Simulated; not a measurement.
# B2W (P6/mmm): a series of runs

Runs on B2W. Level: LDA. Tasks: phonons, elastic constants.

Program: an electronic-structure code. These are calculated values, not measurements. Logs are shortened: lines on timing, memory, paths and dates and some standing lists are left out, and cuts for length are marked.

## Step 1: The structure

Symmetry: P6/mmm, No. 191, hexagonal system. The conventional cell has a = 3.020 Å, b = 3.020 Å, c = 3.050 Å, α = 90.00°, β = 90.00°, γ = 120.00°. W (site symmetry 6/mmm) is surrounded by 12 B at 2.32 Å. B (site symmetry -6m2) is surrounded by 3 B at 1.74 Å.

## Step 2: Phonons, LDA

input.yaml reads:

```yaml
crystal:
  lattice:
    - [3.02, 0.0, 0.0]
    - [-1.51, 2.6153967194, 0.0]
    - [0.0, 0.0, 3.05]
  atoms:
    - { symbol: W, position: [0.0, 0.0, 0.0] }
    - { symbol: B, position: [0.6666666667, 0.3333333333, 0.5] }
    - { symbol: B, position: [0.3333333333, 0.6666666667, 0.5] }
hamiltonian:
  xc: lda
  pseudopotentials: { kind: paw }
kpoints:
  mp_grid: { grid: [7, 7, 7] }
scf:
  occupations: { method: fermi_dirac, width: 0.05 }
phonons:
  method: dfpt
```

Potentials or basis: built-in PAW.

On the command line:

```sh
$ dft run input.yaml --threads 2 --pin off --max-ram 5632MiB --backend cpu --events-out ev --progress --plain --runs-dir out
```

Standard output:

```text
Warning: RAYON_NUM_THREADS=2 ignored (pool sized by the plan → 2); use --threads N
zone centre: on kpoints.mp_grid the ground state, and the responses unless they are solved on pairs of k-points, stand on 64 of the mesh's 343 k-points, reduced under 4 symmetry operations, with k and −k counted as one. Each operation leaves every solved displacement unchanged or reverses it
Engine: dft, aarch64-unknown-linux-gnu
Pseudopotentials: kind: paw
Pseudopotential: W, paw, valence charge 14, recommended cutoff 420 eV (normal), W.paw
Pseudopotential: B, paw, valence charge 3, recommended cutoff 420 eV (normal), B.paw
Functional definition: SPW92
  exchange = slater_x
  correlation = pw_c
Crystal: 3 atoms, lattice volume = 24.090 Å³
Basis set: ecut = 420 eV, 467 PW (Γ), exchange–correlation on 48×48×48 points (8 copies of the dense FFT grid, shifted against one another)
Bands: 14, of which v1, the nominal top of the filled ones, is band 10 counted from 1 (9 counted from 0)
Symmetry: 24 space group operations
k-points: 64 of 343 (irreducible under 4 space group operations, time reversal used)
Non-local potential: W, projectors of the file, l = 0: 3, l = 1: 2, l = 2: 2, l = 3: 1
Non-local potential: B, projectors of the file, l = 0: 2, l = 1: 2, l = 2: 1
PAW form: soft (Blöchl's): semilocal exchange-correlation on the pseudo side does not see the compensation charge
PAW frozen core: W, regenerated for the run's functional, and the local potential with it (the file was generated under x = pbe(κ = 0.804, μ = 0.2195149727645171), c = pbe(β = 0.06672455060314922))
PAW frozen core: B, regenerated for the run's functional, and the local potential with it (the file was generated under x = pbe(κ = 0.804, μ = 0.2195149727645171), c = pbe(β = 0.06672455060314922))
PAW one-centre angular grid: W, 590 points (default); XC on 64 Gauss nodes
PAW one-centre angular grid: B, 110 points (default); XC on 64 Gauss nodes
Initial density: superposition of atomic densities (neutral atoms: chi_scale 0, normalization atom), corrected by the library's trained network
Initial wavefunctions: pseudopotential atomic-orbital guess
Functional: x = slater, c = lda
SCF iter   1: F=—  HF=-10429.687731 eV  |F-HF|=—  |Δ(HF+E_count)|=         —  Δρ=4.78e-3  dr2=2.26e-3  ethr=1.77e-3  ⟨swp⟩=5.8  Hψ=5073  notcnv=0
preconditioner: auto → none  [insulator: Δε(μ)=0.159 eV  Ē_g=10.358 eV  σ=0.050 eV  W_gap=0.66  n_scr=8 (ndim 8)  ℏωp=26.2 eV  f_vac=0.000  D(μ)=0.55/eV (n_scr^D=0)  ε∞_Penn≈7.4]
SCF iter   2: F=—  HF=-10429.687266 eV  |F-HF|=—  |Δ(HF+E_count)|=   4.65e-4  Δρ=2.27e-3  dr2=4.39e-4  ethr=1.13e-5  ⟨swp⟩=1.3  Hψ=1484  notcnv=0
SCF iter   3: F=—  HF=-10429.687204 eV  |F-HF|=—  |Δ(HF+E_count)|=   6.18e-5  Δρ=1.82e-4  dr2=4.40e-6  ethr=2.20e-6  ⟨swp⟩=1.8  Hψ=1167  notcnv=0
SCF iter   4: F=—  HF=-10429.687207 eV  |F-HF|=—  |Δ(HF+E_count)|=   2.61e-6  Δρ=1.29e-5  dr2=2.22e-8  ethr=2.20e-8  ⟨swp⟩=2.2  Hψ=1163  notcnv=0
SCF iter   5: F=—  HF=-10429.687204 eV  |F-HF|=—  |Δ(HF+E_count)|=   2.49e-6  Δρ=2.20e-6  dr2=4.83e-10  ethr=1.11e-10  ⟨swp⟩=2.4  Hψ=1378  notcnv=0
SCF iter   6: F=—  HF=-10429.687204 eV  |F-HF|=—  |Δ(HF+E_count)|=  2.18e-11  Δρ=3.37e-7  dr2=2.26e-11  ethr=2.41e-12  ⟨swp⟩=2.1  Hψ=1392  notcnv=0
SCF iter   7: F=-10429.687204 eV  HF=-10429.687204 eV  |F-HF|=1.82e-12  |Δ(HF+E_count)|=  5.46e-12  Δρ=6.99e-8  dr2=4.38e-13  ethr=1.00e-12  ⟨swp⟩=6.2  Hψ=3821  notcnv=0
SCF 1 converged in 7 iterations: F = -10429.687204 eV  dr2 = 4.38e-13
DFPT response loops at Γ: preconditioner auto → Kerker (q_TF=auto, 2.645 Å⁻¹) (partly filled bands, converged f_vac=0.000); β = 1.00, the filter's whole step (`scf.mixing.beta` (0.50) is not read by the response loops under this deck's `scf.mixing.preconditioner`; to damp them name `kerker` or `kerker_dos`, under which they read `scf.mixing.beta`, and type it under 1.00, their step now; both keys bind the ground state too); Broyden in place of MSR1
SCF converged after 7 iterations
Free energy (F): -10429.687204 eV
Harris-Foulkes:  -10429.687204 eV  (|F-HF|=1.82e-12)
Internal energy: -10429.682134 eV  (E = F + TS)
E sigma→0 (E₀):  -10429.684669 eV
Entropy (-TS):   -0.005070 eV (-1.690 meV/atom)
Fermi energy:    22.587423 eV
--- Per-component energies (eV) ---
  E_band       = -21.660076
  E_kinetic    = 566.984626
  E_local      = -636.505771  (includes V_loc(G=0)·N_el)
  E_nonlocal   = 29.940975
  E_hartree    = 239.503102
  E_xc         = -335.232862
  E_vxc        = -323.074040  (∫ρ·V_xc dr)
  E_paw        = -8456.038617  (= ΣΔE_a)
  E_vpaw       = -138.011997  (= ΣTr[D̂ρ^β])
  E_aug_tail   = -0.000071  (compensation charges beyond the density's cutoff)
  E_ewald      = -1838.708337
  E_core_change = 0.374822  (= ΣΔE_core)
  E_smearing   = -0.005070  (= −TS)
  E_closure    = 0.000000  (closes the sum)
  Σ components = -10429.687204   (vs F -10429.687204, Δ=0.00e0)
--- Band table (eV; the first three rows and the last of 64) ---
  k-point 0: bands = ["-52.5371", "-16.9119", "-16.6272", "-16.6272", "5.9641", "16.2981", "16.2981", "16.3800", "18.8838", "22.9126", "22.9126", "25.8878", "25.8878", "26.0935"]
  k-point 1: bands = ["-52.5338", "-16.9957", "-16.6197", "-16.6197", "6.3852", "15.4848", "16.5886", "16.5886", "19.5795", "21.4941", "21.4941", "24.9403", "24.9403", "26.3270"]
  k-point 2: bands = ["-52.5264", "-17.1794", "-16.6028", "-16.6028", "7.5359", "13.6269", "17.4504", "17.4504", "19.8575", "19.8575", "21.1971", "22.8972", "22.8972", "26.0904"]
  k-point 63: bands = ["-52.4884", "-17.2144", "-17.0553", "-16.7577", "9.6956", "13.0675", "14.5481", "15.4700", "16.7471", "23.3936", "24.2341", "25.3974", "27.4222", "28.5446"]
--- Phonons (Γ-DFPT): 4 representative perturbations + reference, on 64 of 343 k-points (Σ response iterations 12) ---
  k mesh reduced under 4 symmetry operations, with k and −k counted as one. Each operation leaves every solved displacement unchanged or reverses it
  ASR residual: 4.554e-4 → 0.000e0 eV/Å²; symmetrization residual: 5.325e-7 eV/Å²
  ASR residual per site (eV/Å²): 4.55e-4 9.77e-7 9.77e-7
  Γ frequencies (cm⁻¹): 0.00 0.00 0.00 399.15 399.15 539.81 626.06 899.97 899.97
  non-analytic LO–TO correction: not included (Born effective charges unavailable; polar crystals: no LO–TO splitting at Γ)
```

Wall time 6.2 s (2 threads of Arm Neoverse V1, shared host); peak memory 0.36 GiB.

What came out:

```
Free energy                   : -10429.6872 eV
Band gap on the k mesh        : none (metal or under the smearing width)
Highest phonon frequency at Γ : 900 cm⁻¹
```

Levels at points of the mesh, in eV from the Fermi level:
```csv
k point,band 8,band 9,band 10,band 11,band 12,band 13
"(0.00, 0.00, 0.00)",-6.21,-3.70,0.33,0.33,3.30,3.30
```

Phonon frequencies in cm⁻¹ (negative: imaginary):
| q point | frequencies |
| --- | --- |
| (0.000, 0.000, 0.000) | 0 0 0 399 399 540 626 900 900 |

Caveat: the PAW data sets come from PBE, with cores solved anew for the run's functional, which leaves a small shift of forces and pressure. Spin-orbit coupling is left out, which matters for the levels of W.

## Step 3: Elastic constants, LDA

Edit input.yaml of step 2 so:

```diff
@@ -16,3 +16,7 @@
   occupations: { method: fermi_dirac, width: 0.05 }
-phonons:
-  method: dfpt
+output:
+  forces: true
+  stress: true
+elastic:
+  mode: relaxed_ion
+  stencil: two_point
```

Potentials or basis: built-in PAW.

On the command line:

```sh
$ dft run input.yaml --threads 2 --pin off --max-ram 5632MiB --backend cpu --events-out ev --progress --plain --runs-dir out
```

Standard output:

```text
Warning: RAYON_NUM_THREADS=2 ignored (pool sized by the plan → 2); use --threads N
[... 7 set-up lines as earlier in the session ...]
Crystal: 3 atoms, lattice volume = 24.090 Å³
Basis set: ecut = 420 eV, 467 PW (Γ)
Bands: 14, of which v1, the nominal top of the filled ones, is band 10 counted from 1 (9 counted from 0)
[... 1 set-up line as earlier in the session ...]
Space group: P6/mmm (ITA 191), of the structure as read, at distance tolerance 2.9e-5 Å
k-points: 32 of 343
[... 6 set-up lines as earlier in the session ...]
[... 289 lines left out ...]
  k-point 31: bands = ["-52.4806", "-17.1879", "-17.0582", "-16.9074", "10.2716", "11.5980", "14.9463", "16.2900", "16.3621", "24.2223", "25.8751", "26.7034", "26.7169", "28.3762"]
--- Elastic constants: 3 strain directions × 2 members + reference (group order 24) ---
  dense FFT box of the reference and of every strained cell: 24×24×24
  strains applied: 11, 33, 23; error gains: componentwise 1.00 (the most a stress slope's error grows in a printed constant), spectral 1.41 (1 for all six strains in a standard setting)
  C = ∂σ_k/∂η_j (tension-positive GPa; Voigt order 11 22 33 23 13 12):
       810.819    235.925    286.610     -0.000      0.000      0.000
       235.925    810.819    286.610     -0.000      0.000     -0.000
       301.240    301.240    750.516     -0.000      0.000      0.000
         0.000     -0.000      0.000    274.113      0.000     -0.000
         0.000     -0.000     -0.000      0.000    274.113     -0.000
        -0.000      0.000     -0.000     -0.000      0.000    287.447
  reference stress σ⁰ (GPa):    -16.821    -16.821    -31.306      0.000      0.000      0.000
  C* (energy form; C + prestress term) asymmetry max|C*_kj − C*_jk| = 1.452e-1 GPa — a small one proves nothing (zero by symmetry where the batch's group is 432, −43m or m−3m); a large one is finite-difference/SCF noise where every solve meets its electron count
  moduli (Voigt/Reuss/Hill, GPa): K = 446.63/446.63/446.63   G = 270.36/268.43/269.39   E = 672.89   ν = 0.249
  mechanically stable: yes (min eigenvalue of sym C = 274.11 GPa)
  the stresses are not corrected for the forces that the relaxations left standing (`elastic.f_tol`)
  strain η (Voigt 11):  stress-route row diagonal C_11 = 810.82 GPa, energy-path curvature d²(F+E_count+ΔE)/dδ²/Ω₀ = 810.53 GPa
         δ    σ_11 (GPa)             F (eV)   n_scf  n_hpsi   n_pw
    -2.000e-3     -18.4561      -10429.6819179       6   11958    477   relax 3 steps, max|allowed force component| 1.61e-8 eV/Å
     2.000e-3     -15.2128      -10429.6920480       6   11941    481   relax 3 steps, max|allowed force component| 8.72e-8 eV/Å
  strain η (Voigt 33):  stress-route row diagonal C_33 = 750.52 GPa, energy-path curvature d²(F+E_count+ΔE)/dδ²/Ω₀ = 750.43 GPa
         δ    σ_33 (GPa)             F (eV)   n_scf  n_hpsi   n_pw
    -2.000e-3     -32.8207      -10429.6775564       7    7927    477   relax 0 steps, max|allowed force component| 2.59e-16 eV/Å
     2.000e-3     -29.8187      -10429.6963801       5    6105    479   relax 0 steps, max|allowed force component| 2.47e-16 eV/Å
  strain η (Voigt 23):  stress-route row diagonal C_44 = 274.11 GPa, energy-path curvature d²(F+E_count+ΔE)/dδ²/Ω₀ = 285.97 GPa
         δ    σ_23 (GPa)             F (eV)   n_scf  n_hpsi   n_pw
    -2.000e-3      -0.5482      -10429.6871242       6   18662    479   relax 3 steps, max|allowed force component| 3.31e-7 eV/Å
     2.000e-3       0.5482      -10429.6871242       6   18638    479   relax 3 steps, max|allowed force component| 3.31e-7 eV/Å
```

elastic_members.tsv:

```text
[... 14 lines left out ...]
3	2.0000000000e-3	-1.6820601281e1	-1.6825066938e1	-3.1309604813e1	5.4822554485e-1	-7.7821335751e-15	-8.8938669429e-15	-1.0429687124e4	-1.0429684584e4	6	18638	479	3	3.3059807262e-7	0.0000000000e0	-2.7624046276e-1	-2.7650201928e-1	-2.3892231639e-1	6.5354779232e-4	-2.8329387273e-18	-2.1713542341e-18	3.8645146259e-5	0.0000000000e0
```

Run time: 17 s. Hardware: 2 threads of Arm Neoverse V1, shared host; peak memory 0.34 GiB.

Results:

```
Free energy            : -10429.6872 eV
Pressure               : 21.6 GPa
Band gap on the k mesh : none (metal or under the smearing width)
Voigt bulk modulus     : 447 GPa
```

Levels at points of the mesh, in eV from the Fermi level:
```
           k point  band 7  band 8  band 9  band 10  band 11  band 12  band 13  band 14
(0.00, 0.00, 0.00)   -6.29   -6.21   -3.70     0.33     0.33     3.30     3.30     3.51
```

Elastic tensor in Voigt notation (GPa, in the Cartesian axes of the cell as first typed):
```
811 236 287   0   0   0
236 811 287   0   0   0
301 301 751   0   0   0
  0   0   0 274   0   0
  0   0   0   0 274   0
  0   0   0   0   0 287
```

Caveat: the cell is more than 3 GPa from zero pressure, which shifts response properties; elastic constants of metals need much finer meshes, so these are rough; so large a pressure means that the cell lies far from this level's equilibrium, or that cutoff or potentials fall short; the PAW data sets come from PBE, with cores solved anew for the run's functional, which leaves a small shift of forces and pressure.
